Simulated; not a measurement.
# AlGaN$_{2}$: moving N off its site

AlGaN$_{2}$, P3m1, a = 3.172 Å, c = 5.143 Å. The structure is a Materials Project entry; whether it is the stable form wasn't checked. The program: PBE, PAW, 420 eV, Γ-centred 12×12×6 mesh on 4 atoms, Gaussian smearing 0.05 eV; no spin polarisation.

```
Al Ga N
1.0
     3.17222    0.00000    0.00000
    -1.58611    2.74722    0.00000
     0.00000    0.00000    5.14278
Al Ga N
1 1 2
Direct
  0.00000 0.00000 0.99930
  0.66667 0.33333 0.49727
  0.66667 0.33333 0.11166
  0.00000 0.00000 0.62817
```

Atom 3 (N) moves by x along the unit vector (-0.826, -0.477, -0.301), with its periodic images; all else is held. y is the free energy of the cell over the start, F the force along the path summed over the moved atoms.

```tsv
x (Å)	y (meV)	F (eV/Å)
-0.200	?	?
-0.150	125.7	1.49
-0.100	60.1	1.11
-0.050	16.1	0.62
0.000	0.0	0.00
0.050	18.8	-0.78
0.100	80.8	-1.74
0.150	196.3	-2.92
0.175	277.8	-3.61
0.200	377.4	-4.37
```

Fit y = c2 x² + c3 x³ + c4 x⁴ to the energies of the other rows, give the force constant, and predict energy and force of the missing row.

Least squares on the rows shown. y = 6927.1 x² + 10461 x³ + 10332 x⁴. The force constant is 2 c2 = 13.9 eV/Å² (for all images moving together, not for a lone atom). The force −dy/dx at the missing row is 1.85 eV/Å (computed 1.78). At x = -0.200 the fit asked for gives 209.9 meV. The run gave 207.9 meV, so the fit is 2.0 meV too high, a small miss on the scale of the series.

Cost: 10 runs of about 1.4 core-minutes in all, on Intel Xeon 6975P-C (Granite Rapids) (shared hosts).